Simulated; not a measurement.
Crystal: ThIr2.

```xyz
6
Lattice="0.0000 3.8210 3.8210 3.8210 0.0000 3.8210 3.8210 3.8210 0.0000" Properties=species:S:1:pos:R:3 pbc="T T T"
Th    5.7315    5.7315    5.7315
Th    3.8210    3.8210    3.8210
Ir    2.8658    0.9553    2.8658
Ir    2.8658    2.8658    0.9553
Ir    0.9553    2.8658    2.8658
Ir    0.9553    0.9553    0.9553
```

Base run:

- Program: an electronic-structure code
- Functional: r2SCAN
- Potentials or basis: built-in PAW
- Cutoff: 500 eV
- Density cutoff: 2000 eV
- k mesh: 5 × 5 × 5
- Occupations: fermi-dirac, width 0.05 eV
- Spin: no spin polarisation
- Hubbard terms: Ir d U = 8 eV, Th f U = 8 eV

Its results: band gap on the k mesh none (metal or under the smearing width); pressure 13.9 GPa.

After a change of settings the same cell gave: band gap on the k mesh none (metal or under the smearing width); pressure 5.7 GPa. Which change was it?
A. hubbard terms from Ir d U = 8 eV, Th f U = 8 eV to none; hubbard projectors from ortho-atomic (the default) to none
B. functional from r2SCAN to LDA; cutoff from 500 eV to 420 eV; density cutoff from 2000 eV to 1680 eV; hubbard terms from Ir d U = 8 eV, Th f U = 8 eV to none; hubbard projectors from ortho-atomic (the default) to none
C. hubbard terms from Ir d U = 8 eV, Th f U = 8 eV to Ir d U = 2 eV, Th f U = 2 eV
D. hubbard terms from Ir d U = 8 eV, Th f U = 8 eV to Ir d U = 6 eV, Th f U = 6 eV

C.

Caveats: the magnetic or orbital state may not be the lowest; spin-orbit coupling is left out, which moves the levels of the heavy elements; U without spin polarisation on a metal has little footing; the PAW data sets come from PBE, with cores solved anew for the run's functional, which leaves a small shift of forces and pressure; the U is typed as a test and isn't derived for this compound; the density of states is complete only up to the lowest level of the last band computed.

Not every run made on this cell is shown here.

Time and hardware: 8 timed runs behind this (inputs of 6 atoms) took 13 to 17 s of wall time each (median 14 s), on 2 threads of Arm Neoverse V1. For example: LDA band structure, 14 s. Launch command: `dft run input.yaml --threads 2 --pin off --max-ram 5632MiB --backend cpu --events-out ev --progress --plain --runs-dir out`. The hosts were shared, so the times are rough. The program was a development build.
